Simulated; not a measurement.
# GaIr: energy and pressure over a range of volumes

An exercise on one series of results from a longer session: the logs are not shown, and one member is left open.

Computed with an electronic-structure code (DFT PBE, scalar-relativistic, unless a step's input says otherwise).

## The system as given

It takes space group Pm-3m (No. 221, cubic). The conventional cell has a = 3.004 Å, b = 3.004 Å, c = 3.004 Å, α = 90.00°, β = 90.00°, γ = 90.00°. Ga (site symmetry m-3m) is surrounded by 8 Ir at 2.60 Å. Around Ir (site symmetry m-3m) lie 8 Ga at 2.60 Å.

As a file:

```xyz
2
Lattice="3.0040 0.0000 0.0000 0.0000 3.0040 0.0000 0.0000 0.0000 3.0040" Properties=species:S:1:pos:R:3 pbc="T T T"
Ga    0.0000    0.0000    0.0000
Ir    1.5020    1.5020    1.5020
```

The cell comes from a crystallographic database entry that wasn't checked; take it as a given geometry, which may be far from equilibrium.

Atoms are numbered in the order of the input: Ga1, Ir2.

The first run:

Input file input.yaml:

```yaml
crystal:
  lattice:
    - [2.9431983293, 0.0, 0.0]
    - [0.0, 2.9431983293, 0.0]
    - [0.0, 0.0, 2.9431983293]
  atoms:
    - { symbol: Ga, position: [0.0, 0.0, 0.0] }
    - { symbol: Ir, position: [0.5, 0.5, 0.5] }
kpoints:
  mp_grid: { grid: [12, 12, 12] }
scf:
  occupations: { method: fermi_dirac, width: 0.05 }
hamiltonian:
  xc: pbe
  pseudopotentials: { kind: all_electron, lapw: { basis_error: 0.00025 } }
output:
  forces: true
  stress: true
  eigenvalues: true
```

Run with:

```
$ dft run input.yaml --threads 1 --pin off --max-ram 2048MiB --backend cpu --events-out ev --progress --plain --runs-dir out
```

Among the steps run: Volume × 0.9405, LAPW; Volume × 0.9405, PAW; Volume × 0.9405, crystal datasets; Volume × 0.97, LAPW; Volume × 0.97, PAW; Volume × 1.03, LAPW; Volume × 1.03, PAW; Volume × 1.06, LAPW; Volume × 1.06, PAW; Volume × 1.06, crystal datasets.

One table of the session follows, with a row left open; its other results are not shown here.

It belongs to the step «Fits». 

```
          method  volume (Å³/atom)  pressure (GPa)
            LAPW            12.748           32.65
            LAPW            13.147           22.05
            LAPW            13.554           12.95
            LAPW            13.961            5.26
            LAPW            14.367           -1.22
             PAW            12.748           32.64
             PAW            13.147           22.03
             PAW            13.554               ?
             PAW            13.961            5.24
             PAW            14.367           -1.25
crystal datasets            12.748           32.65
crystal datasets            13.554           12.95
crystal datasets            14.367           -1.22
```

Q: Estimate the row for PAW, 13.554 from the others.

As computed: pressure (GPa): 12.92. In the column «pressure (GPa)» it lies between LAPW, 13.961 (5.26) and LAPW, 13.554 (12.95).

To keep in mind: Warnings in the runs' records: gradients without spin orbit, crystal datasets made.

Cost: 13 timed runs behind this (inputs of 2 atoms) took 2.6 to 37 s of wall time each (median 24 s), on one thread (processor not recorded). The program was a development build.
